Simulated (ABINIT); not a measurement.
**ZnGeAs2 in ABINIT: convergence with cutoff**

Input of the first run (cutoff 7 Ha); the others differ in this setting and in those tied to it:

Contents of run.abi:

```
pp_dirpath "./"
pseudos "As.hgh, Ge.hgh, Zn.hgh"

acell 13.223429785 13.223429785 13.223429785
rprim
     0.2908221716     0.1679062591     0.9419288469
    -0.2908221716     0.1679062591     0.9419288469
     0.0000000000    -0.3358125181     0.9419288469
ntypat 3
znucl 33 32 30
natom 4
typat 1 1 2 3
xred
     0.3783600000     0.3783600000     0.3783600000
     0.8706960000     0.8706960000     0.8706960000
     0.9928820000     0.9928820000     0.9928820000
     0.5080620000     0.5080620000     0.5080620000

ecut 7.0

kptopt 1
ngkpt 8 8 8
nshiftk 1
shiftk 0.0 0.0 0.0

ixc 7

nband 12
occopt 6
tsmear 0.1 eV

nstep 100
tolvrs 1.0e-10

iomode 3
prtwf 0
prtden 0
prteig 0
prtebands 0
enunit 1
```

Potentials or basis: HGH LDA.

Run with:

```console
$ abinit run.abi > log 2>&1
```

Measurements of this composition are mostly on another form, of space group No. 122.

Hardware: 1 thread of Arm Neoverse V2, with other jobs on the host.

Task: The values tried are 7 Ha, 9 Ha, 11 Ha, 12.5 Ha, 15.5 Ha, 18 Ha, 20.5 Ha, 24.5 Ha, 29 Ha, loosest first. From which on does the largest force stay within 0.005 eV/Å of the tightest run that finished?

Result: From 15.5 Ha on.

```tsv
cutoff	energy less the tightest run (meV/atom)	largest force (eV/Å)	SCF cycles	CPU time (s)	peak memory (GiB)
7 Ha	788.34	0.535	11	22	0.06
9 Ha	314.58	0.419	11	33	0.07
11 Ha	134.38	0.468	12	48	0.07
12.5 Ha	77.17	0.460	12	69	0.08
15.5 Ha	35.60	0.424	12	88	0.1
18 Ha	21.73	0.429	12	130	0.11
20.5 Ha	12.64	0.428	12	140	0.12
24.5 Ha	4.09	0.428	12	190	0.14
29 Ha	0.00	0.428	12	330	0.2
```

Not settled before the last step: the energy (to 1 meV/atom). The tightest run that finished is the yardstick and may itself not be fully converged.

Caveat, for the tightest run too: HGH potentials are hard and often keep d shells in the core, so these values are rough.
